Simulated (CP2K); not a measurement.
# NiO2 (R-3m) in CP2K: settings compared

One crystal, NiO2, is run at these levels: PBEsol, LDA; tasks: band structure.

Everything below comes from runs of CP2K 2026.2. Logs are shortened: lines on timing, memory, paths and dates and some standing lists are left out, and cuts for length are marked.

## (1) Starting point

It takes space group R-3m (No. 166, trigonal). Conventional cell: a = 2.804 Å, b = 2.804 Å, c = 20.923 Å, α = 90.00°, β = 90.00°, γ = 120.00°. Ni (site symmetry -3m) is surrounded by 6 O at 1.88 Å. Around O (site symmetry 3m) lie 3 Ni at 1.88 Å.

The cell comes from a database or a generator and needn't be the stable form of this composition.

## (2) Band structure, PBEsol, collinear spin, ferromagnetic start

Contents of nio2_bands.inp:

```
&GLOBAL
  PROJECT nio2_bands
  RUN_TYPE ENERGY_FORCE
  PRINT_LEVEL LOW
&END GLOBAL
&FORCE_EVAL
  METHOD QS
  STRESS_TENSOR ANALYTICAL
  &DFT
    BASIS_SET_FILE_NAME BASIS_MOLOPT_UCL
    BASIS_SET_FILE_NAME BASIS_MOLOPT_UZH
    POTENTIAL_FILE_NAME GTH_POTENTIALS
    UKS T
    MULTIPLICITY 3
    &MGRID
      CUTOFF 600
      REL_CUTOFF 60
      NGRIDS 4
    &END MGRID
    &QS
      METHOD GPW
      EPS_DEFAULT 1.0E-9
    &END QS
    &KPOINTS
      SCHEME MONKHORST-PACK 11 11 11
      GAMMA_CENTERED T
      SYMMETRY T
      SYMMETRY_BACKEND SPGLIB
    &END KPOINTS
    &SCF
      SCF_GUESS ATOMIC
      EPS_SCF 1.0E-6
      MAX_SCF 150
      ADDED_MOS 15 17
      CHOLESKY OFF
      EPS_EIGVAL 1.0E-7
      &DIAGONALIZATION ON
        ALGORITHM STANDARD
      &END DIAGONALIZATION
      &MIXING ON
        METHOD PULAY_MIXING
        ALPHA 0.4
        BETA 1.5
        NBUFFER 6
      &END MIXING
      &SMEAR ON
        METHOD FERMI_DIRAC
        ELECTRONIC_TEMPERATURE [K] 580.226
      &END SMEAR
    &END SCF
    &XC
      &XC_FUNCTIONAL
        &PBE
          PARAMETRIZATION PBESOL
        &END PBE
      &END XC_FUNCTIONAL
    &END XC
    &PRINT
      &KPOINTS ON
      &END KPOINTS
      &MULLIKEN ON
      &END MULLIKEN
      &MO ON
        ENERGIES T
        OCCUPATION_NUMBERS T
        &EACH
          QS_SCF 0
        &END EACH
        ADD_LAST NUMERIC
      &END MO
      &BAND_STRUCTURE
        FILE_NAME bands.bs
        ADDED_MOS 2
        &KPOINT_SET
          UNITS B_VECTOR
          NPOINTS 6
          SPECIAL_POINT GAMMA 0.00000000 0.00000000 0.00000000
          SPECIAL_POINT L 0.50000000 0.00000000 0.00000000
          SPECIAL_POINT B1 0.50000000 0.17564845 -0.17564845
        &END KPOINT_SET
        &KPOINT_SET
          UNITS B_VECTOR
          NPOINTS 6
          SPECIAL_POINT B 0.82435155 0.50000000 0.17564845
          SPECIAL_POINT Z 0.50000000 0.50000000 0.50000000
          SPECIAL_POINT GAMMA 0.00000000 0.00000000 0.00000000
          SPECIAL_POINT X 0.33782423 0.00000000 -0.33782423
        &END KPOINT_SET
        &KPOINT_SET
          UNITS B_VECTOR
          NPOINTS 6
          SPECIAL_POINT Q 0.66217577 0.33782423 0.00000000
          SPECIAL_POINT F 0.50000000 0.50000000 0.00000000
          SPECIAL_POINT P1 0.66217577 0.66217577 0.17564845
          SPECIAL_POINT Z 0.50000000 0.50000000 0.50000000
        &END KPOINT_SET
        &KPOINT_SET
          UNITS B_VECTOR
          NPOINTS 6
          SPECIAL_POINT L 0.50000000 0.00000000 0.00000000
          SPECIAL_POINT P 0.82435155 0.33782423 0.33782423
        &END KPOINT_SET
      &END BAND_STRUCTURE
    &END PRINT
  &END DFT
  &SUBSYS
    &CELL
      A 7.1597538088 0.0000000000 0.0000000000
      B 6.6105825670 2.7499586775 0.0000000000
      C 6.6105825670 1.3201441415 2.4123623636
      PERIODIC XYZ
    &END CELL
    &COORD
      Ni  0.0000000000 0.0000000000 0.0000000000
      O   7.7200679054 1.5417101767 0.9137763273
      O   12.6608510374 2.5283926423 1.4985860363
    &END COORD
    &KIND Ni
      BASIS_SET TZVP-MOLOPT-SR-GTH-q18
      POTENTIAL GTH-PBE-q18
      MAGNETIZATION 1.0
    &END KIND
    &KIND O
      BASIS_SET TZVP-MOLOPT-PBE-GTH-q6
      POTENTIAL GTH-PBE-q6
      POTENTIAL_FILE_NAME POTENTIAL_UZH
    &END KIND
    &PRINT
      &ATOMIC_COORDINATES ON
      &END ATOMIC_COORDINATES
      &CELL ON
      &END CELL
    &END PRINT
  &END SUBSYS
  &PRINT
    &FORCES ON
    &END FORCES
    &STRESS_TENSOR ON
    &END STRESS_TENSOR
  &END PRINT
&END FORCE_EVAL
```

Potentials or basis: GTH_POTENTIALS Ni GTH-PBE-q18; POTENTIAL_UZH O GTH-PBE-q6; TZVP-MOLOPT-SR-GTH, TZVP-MOLOPT-PBE-GTH basis.

Launch:

```sh
$ OMP_NUM_THREADS=1 cp2k.psmp -i nio2_bands.inp -o nio2_bands.out
```

nio2_bands.out:

```text

 CP2K| version string:                                       CP2K version 2026.2
 CP2K| Input file name                                            nio2_bands.inp

 GLOBAL| Force Environment number                                              1
 GLOBAL| Basis set file name                                    BASIS_MOLOPT_UCL
 GLOBAL| Potential file name                                      GTH_POTENTIALS
 GLOBAL| MM Potential file name                                     MM_POTENTIAL
 GLOBAL| Coordinate file name                                      __STD_INPUT__
 GLOBAL| Method name                                                        CP2K
 GLOBAL| Project name                                                 nio2_bands
 GLOBAL| Run type                                                   ENERGY_FORCE
 GLOBAL| FFT library                                                       FFTW3
[... 8 lines left out ...]
 GLOBAL| CPU model name                                                  UNKNOWN

 CELL| Volume [angstrom^3]:                                            47.497068
 CELL| Vector a [angstrom]:       7.160     0.000     0.000   |a| =     7.159754
 CELL| Vector b [angstrom]:       6.611     2.750     0.000   |b| =     7.159754
 CELL| Vector c [angstrom]:       6.611     1.320     2.412   |c| =     7.159754
 CELL| Angle (b,c), alpha [degree]:                                    22.586988
 CELL| Angle (a,c), beta  [degree]:                                    22.586988
 CELL| Angle (a,b), gamma [degree]:                                    22.586988
 CELL| Numerically orthorhombic:                                              NO
 CELL| Periodicity                                                           XYZ

 CELL_REF| Volume [angstrom^3]:                                        47.497068
 CELL_REF| Vector a [angstrom     7.160     0.000     0.000   |a| =     7.159754
 CELL_REF| Vector b [angstrom     6.611     2.750     0.000   |b| =     7.159754
 CELL_REF| Vector c [angstrom     6.611     1.320     2.412   |c| =     7.159754
 CELL_REF| Angle (b,c), alpha [degree]:                                22.586988
 CELL_REF| Angle (a,c), beta  [degree]:                                22.586988
 CELL_REF| Angle (a,b), gamma [degree]:                                22.586988
 CELL_REF| Numerically orthorhombic:                                          NO
 CELL_REF| Periodicity                                                       XYZ
[... 10 lines left out ...]

  Total number of            - Atomic kinds:                                   2
                             - Atoms:                                          3
                             - Shell sets:                                     3
                             - Shells:                                        25
                             - Primitive Cartesian functions:                 16
                             - Cartesian basis functions:                     77
                             - Spherical basis functions:                     69

  Maximum angular momentum of- Orbital basis functions:                        3
                             - Local part of the GTH pseudopotential:          2
                             - Non-local part of the GTH pseudopotential:      3

 MODULE QUICKSTEP: ATOMIC COORDINATES IN ANGSTROM

   Atom Kind Element         X             Y             Z       Z(eff)     Mass
      1    1 Ni   28      0.000000      0.000000      0.000000  18.0000  58.6934
      2    2 O     8      7.720068      1.541710      0.913776   6.0000  15.9994
      3    2 O     8     12.660851      2.528393      1.498586   6.0000  15.9994

 SCF PARAMETERS         Density guess:                                    ATOMIC
                        --------------------------------------------------------
                        max_scf:                                             150
                        max_scf_history:                                       0
                        max_diis:                                              4
[... 5 lines left out ...]
                        --------------------------------------------------------
                        level_shift [a.u.]:                             0.000000
                        added MOs                                        15   17
                        --------------------------------------------------------
                        Mixing method:                              PULAY_MIXING
                                                charge density mixing in g-space
                        --------------------------------------------------------
[... 9 lines left out ...]
 *******************************************************************************
 BRILLOUIN| K-point scheme                                        Monkhorst-Pack
 BRILLOUIN| K-Point grid                                            11   11   11
[... 98 lines left out ...]
    27 Pulay/Diag. 0.40E+00   10.1     0.00001522      -201.0042967090  4.34E-05
    28 Pulay/Diag. 0.40E+00   10.2     0.00000499      -201.0042865896  1.01E-05
    29 Pulay/Diag. 0.40E+00   10.1     0.00000051      -201.0042803797  6.21E-06

  *** SCF run converged in    29 steps ***

  Electronic density on regular grids:        -29.9999997194        0.0000002806
  Core density on regular grids:               29.9999999941       -0.0000000059
  Total charge density on r-space grids:        0.0000002747
  Total charge density g-space grids:           0.0000002747

  Overlap energy of the core charge distribution:               0.00000000000002
  Self energy of the core charge distribution:               -344.22251375799971
  Core Hamiltonian energy:                                     95.98860527501571
  Hartree energy:                                              70.68595755461162
  Exchange-correlation energy:                                -23.45632942137050
  Electronic entropic energy:                                  -0.00000003000049
  Fermi energy:                                                 0.03324666677757

  Total energy:                                              -201.00428037974336
  Total energy (extrapolated to T->0):                       -201.00428036474312

 MO| ALPHA EIGENVALUES AND OCCUPATION NUMBERS FOR K POINT 1
 MO|
 MO|  Index      Eigenvalue [a.u.]        Eigenvalue [eV]             Occupation
 MO|      1              -3.903640            -106.223446               1.000000
 MO|      2              -2.312470             -62.925511               1.000000
 MO|      3              -2.312470             -62.925511               1.000000
 MO|      4              -2.302292             -62.648554               1.000000
 MO|      5              -0.703966             -19.155900               1.000000
 MO|      6              -0.618744             -16.836872               1.000000
[... 430 lines left out ...]
 MO|     30               1.317638              35.854741               0.000000
 MO|     31               1.356959              36.924738               0.000000
 MO| Sum:                                                              15.000000
 MO| E(Fermi):            0.033247 a.u.          0.904688 eV
 MO| Band gap:            0.019844 a.u.          0.539989 eV

 MO| ALPHA EIGENVALUES AND OCCUPATION NUMBERS FOR K POINT 7
 MO|
 MO|  Index      Eigenvalue [a.u.]        Eigenvalue [eV]             Occupation
 MO|      1              -3.903493            -106.219459               1.000000
 MO|      2              -2.314376             -62.977360               1.000000
 MO|      3              -2.312939             -62.938266               1.000000
 MO|      4              -2.302030             -62.641411               1.000000
 MO|      5              -0.639464             -17.400709               1.000000
 MO|      6              -0.628677             -17.107161               1.000000
[... 60 lines left out ...]
 MO|     30               1.315655              35.800786               0.000000
 MO|     31               1.356842              36.921543               0.000000
 MO| Sum:                                                              15.000000
 MO| E(Fermi):            0.033247 a.u.          0.904688 eV
 MO| Band gap:            0.019814 a.u.          0.539176 eV

 [... the levels of further k-points ...]

  Integrated spin density:                                         -0.0000000000
  Integrated absolute spin density:                                 0.0000000026

 !-----------------------------------------------------------------------------!
                     Mulliken Population Analysis

 #  Atom  Element  Kind  Atomic population (alpha,beta) Net charge  Spin moment
       1     Ni       1         8.797865     8.797865     0.404270    -0.000000
       2     O        2         3.101067     3.101067    -0.202134     0.000000
       3     O        2         3.101068     3.101068    -0.202137     0.000000
 # Total charge and spin       15.000000    15.000000    -0.000000    -0.000000

 !-----------------------------------------------------------------------------!

 KPOINTS| Band Structure Calculation
 KPOINTS| Number of k-point sets                                               4
 KPOINTS| Number of added MOs/bands                                            2
 KPOINTS| Number of k-points in set    1                                      13
 KPOINTS| In units of b-vector [2pi/Bohr]
 KPOINTS| Special point     1       GAMMA     0.000000     0.000000     0.000000
 KPOINTS| Special point     2           L     0.500000     0.000000     0.000000
 KPOINTS| Special point     3          B1     0.500000     0.175648    -0.175648
 KPOINTS| Number of k-points in set    2                                      19
 KPOINTS| In units of b-vector [2pi/Bohr]
 KPOINTS| Special point     1           B     0.824352     0.500000     0.175648
 KPOINTS| Special point     2           Z     0.500000     0.500000     0.500000
 KPOINTS| Special point     3       GAMMA     0.000000     0.000000     0.000000
 KPOINTS| Special point     4           X     0.337824     0.000000    -0.337824
 KPOINTS| Number of k-points in set    3                                      19
 KPOINTS| In units of b-vector [2pi/Bohr]
 KPOINTS| Special point     1           Q     0.662176     0.337824     0.000000
 KPOINTS| Special point     2           F     0.500000     0.500000     0.000000
 KPOINTS| Special point     3          P1     0.662176     0.662176     0.175648
 KPOINTS| Special point     4           Z     0.500000     0.500000     0.500000
 KPOINTS| Number of k-points in set    4                                       7
 KPOINTS| In units of b-vector [2pi/Bohr]
 KPOINTS| Special point     1           L     0.500000     0.000000     0.000000
 KPOINTS| Special point     2           P     0.824352     0.337824     0.337824

 ENERGY| Total FORCE_EVAL ( QS ) energy [hartree]           -201.004270600120691

 FORCES| Atomic forces [hartree/bohr]
 FORCES|   Atom     x               y               z               |f|
 FORCES|      1 -1.99492590E-07 -3.98383157E-08 -2.36122061E-08   2.04797268E-07
 FORCES|      2 -5.03436752E-03 -1.00533797E-03 -5.95865841E-04   5.16823150E-03
 FORCES|      3  5.03456606E-03  1.00537762E-03  5.95889341E-04   5.16843532E-03
 FORCES| Sum    -9.49196559E-10 -1.89087035E-10 -1.11953805E-10
 FORCES| Total atomic force                                       9.74300605E-10

 STRESS| Analytical stress tensor [bar]
 STRESS|                        x                   y                   z
 STRESS|      x       -1.30948037312E+04   3.32231890407E+03   1.96920887790E+03
 STRESS|      y        3.32231890407E+03  -2.90671592164E+04   3.93087980216E+02
 STRESS|      z        1.96920887790E+03   3.93087980216E+02  -2.94979891410E+04
 STRESS| 1/3 Trace                                            -2.38866506962E+04
 STRESS| Determinant                                          -1.07823066268E+13

 STRESS| Eigenvectors and eigenvalues of the analytical stress tensor [bar]
 STRESS|                        1                   2                   3
 STRESS| Eigenvalues  -2.97311367315E+04  -2.97305907815E+04  -1.21982245756E+04
 STRESS|      x          -0.173034552334     -0.145590608926      0.974095692574
 STRESS|      y           0.312930104555      0.929640420200      0.194533901399
 STRESS|      z           0.933881038121     -0.338484953467      0.115300229467
```

It took 5.1 min on 1 thread of Arm Neoverse V2, shared host; peak memory 1.4 GiB.

What came out:

```
Free energy      : -5469.6044 eV
Pressure         : -2.4 GPa
Largest force    : 0.266 eV/Å
Net moment       : 0.00 μB per cell
Absolute moment  : 0.00 μB per cell
Mulliken charges : Ni +0.40; O -0.20 e
```

Forces on the atoms (eV/Å):
```
Ni   0.000  0.000  0.000
O   -0.259 -0.052 -0.031
O    0.259  0.052  0.031
```

Stress tensor (GPa, compression positive):
```
-1.31  0.33  0.20
 0.33 -2.91  0.04
 0.20  0.04 -2.95
```

Caveat: Mulliken charges move with the basis; the potentials were made for another functional, which shifts forces and pressure; the basis of atomic orbitals isn't converged, which shifts pressures, moduli and gaps.

## (3) Band structure, LDA, collinear spin, ferromagnetic start

nio2_bands.inp, as its differences from that of step 2:

```diff
@@ -17,3 +17,3 @@
       REL_CUTOFF 60
-      NGRIDS 4
+      NGRIDS 5
     &END MGRID
@@ -47,3 +47,3 @@
         METHOD FERMI_DIRAC
-        ELECTRONIC_TEMPERATURE [K] 580.226
+        ELECTRONIC_TEMPERATURE [K] 116.045
       &END SMEAR
@@ -52,5 +52,6 @@
       &XC_FUNCTIONAL
-        &PBE
-          PARAMETRIZATION PBESOL
-        &END PBE
+        &LDA_X
+        &END LDA_X
+        &LDA_C_PW
+        &END LDA_C_PW
       &END XC_FUNCTIONAL
@@ -70,8 +71,13 @@
       &END MO
+      &LOWDIN ON
+      &END LOWDIN
+      &HIRSHFELD ON
+        SHAPE_FUNCTION DENSITY
+      &END HIRSHFELD
       &BAND_STRUCTURE
         FILE_NAME bands.bs
-        ADDED_MOS 2
+        ADDED_MOS 4
         &KPOINT_SET
           UNITS B_VECTOR
-          NPOINTS 6
+          NPOINTS 10
           SPECIAL_POINT GAMMA 0.00000000 0.00000000 0.00000000
@@ -82,3 +88,3 @@
           UNITS B_VECTOR
-          NPOINTS 6
+          NPOINTS 10
           SPECIAL_POINT B 0.82435155 0.50000000 0.17564845
@@ -90,3 +96,3 @@
           UNITS B_VECTOR
-          NPOINTS 6
+          NPOINTS 10
           SPECIAL_POINT Q 0.66217577 0.33782423 0.00000000
@@ -98,3 +104,3 @@
           UNITS B_VECTOR
-          NPOINTS 6
+          NPOINTS 10
           SPECIAL_POINT L 0.50000000 0.00000000 0.00000000
@@ -113,5 +119,6 @@
     &COORD
+      SCALED
       Ni  0.0000000000 0.0000000000 0.0000000000
-      O   7.7200679054 1.5417101767 0.9137763273
-      O   12.6608510374 2.5283926423 1.4985860363
+      O   0.3787890000 0.3787890000 0.3787890000
+      O   0.6212110000 0.6212110000 0.6212110000
     &END COORD
@@ -119,3 +126,3 @@
       BASIS_SET TZVP-MOLOPT-SR-GTH-q18
-      POTENTIAL GTH-PBE-q18
+      POTENTIAL GTH-PADE-q18
       MAGNETIZATION 1.0
@@ -124,4 +131,3 @@
       BASIS_SET TZVP-MOLOPT-PBE-GTH-q6
-      POTENTIAL GTH-PBE-q6
-      POTENTIAL_FILE_NAME POTENTIAL_UZH
+      POTENTIAL GTH-PADE-q6
     &END KIND
@@ -132,2 +138,4 @@
       &END CELL
+      &SYMMETRY ON
+      &END SYMMETRY
     &END PRINT
```

Potentials or basis: GTH_POTENTIALS Ni GTH-PADE-q18, O GTH-PADE-q6; TZVP-MOLOPT-SR-GTH, TZVP-MOLOPT-PBE-GTH basis.

Launch:

```sh
$ OMP_NUM_THREADS=1 cp2k.psmp -i nio2_bands.inp -o nio2_bands.out
```

It took 3.7 min on 1 thread of Arm Neoverse V2, shared host; peak memory 1.2 GiB.

The run converged. Its results:

```yaml
Free_energy: -5475.6157 eV
Pressure: -7.2 GPa
Largest_force: 0.782 eV/Å
Net_moment: 0.00 μB per cell
Absolute_moment: 0.00 μB per cell
Mulliken_charges: Ni +0.40; O -0.20 e
Hirshfeld_charges: Ni +0.21; O -0.11 e
```

Forces on the atoms (eV/Å):
```
Ni   0.000  0.000  0.000
O   -0.762 -0.152 -0.090
O    0.762  0.152  0.090
```

Stress tensor (GPa, compression positive):
```
-5.32  0.59  0.35
 0.59 -8.17  0.07
 0.35  0.07 -8.24
```

Caveat: Mulliken charges move with the basis; the basis of atomic orbitals isn't converged, which shifts pressures, moduli and gaps.
